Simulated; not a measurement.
Write the native input for the program that does the following.

```yaml
Task: relaxation of cell and atoms
Functional: PBEsol
Potentials_or_basis: built-in PAW
Cutoff: "420 eV (not typed: the program's choice for these potentials)"
k_mesh: 7 × 7 × 7
Occupations: fermi-dirac, width 0.05 eV
Spin: no spin polarisation
```

In2Pt (Damiaoite):

```
Pt In
1.0
     0.00000    3.18200    3.18200
     3.18200    0.00000    3.18200
     3.18200    3.18200    0.00000
Pt In
1 2
Cartesian
  0.0000 0.0000 0.0000
  4.7730 4.7730 4.7730
  1.5910 1.5910 1.5910
```

These files were run (other wordings do the same):

input.yaml

```yaml
crystal:
  lattice:
    - [0.0, 3.182, 3.182]
    - [3.182, 0.0, 3.182]
    - [3.182, 3.182, 0.0]
  atoms:
    - { symbol: Pt, position: [0.0, 0.0, 0.0] }
    - { symbol: In, position: [0.75, 0.75, 0.75] }
    - { symbol: In, position: [0.25, 0.25, 0.25] }
hamiltonian:
  xc: pbesol
  pseudopotentials: { kind: paw }
kpoints:
  mp_grid: { grid: [7, 7, 7] }
scf:
  occupations: { method: fermi_dirac, width: 0.05 }
output:
  forces: true
  stress: true
  eigenvalues: true
  write_density: true
  write_potential: true
  elf: true
  volumetric_format: npy
relax:
  f_tol: 0.01
  max_steps: 40
  cell: { stress_tol: 0.05 }
```

Potentials or basis: built-in PAW.

Run with:

```sh
$ dft run input.yaml --threads 2 --pin off --max-ram 5632MiB --backend cpu --events-out ev --progress --plain --runs-dir out
```

It gave:

* Relaxed volume: 21.57 Å³/atom
* Relaxed cell: a = 4.506 Å, b = 4.506 Å, c = 4.506 Å, α = 60.00°, β = 60.00°, γ = 60.00°
* Space group after relaxing (to 0.05 Å): Fm-3m (No. 225)
* Energy gained by relaxing: 0.1 meV/atom
* Ionic steps: 3
* Pressure after relaxing: 0.0 GPa
* Band gap on the k mesh: none (metal or under the smearing width)

Caveat: the plane-wave basis is chosen anew once the cell has moved, so the energies of steps on either side of that aren't comparable; the PAW data sets come from PBE, with cores solved anew for the run's functional, which leaves a small shift of forces and pressure.

Run time: 5.5 s on 2 threads of Arm Neoverse V1, on a shared host, peak memory 0.37 GiB.
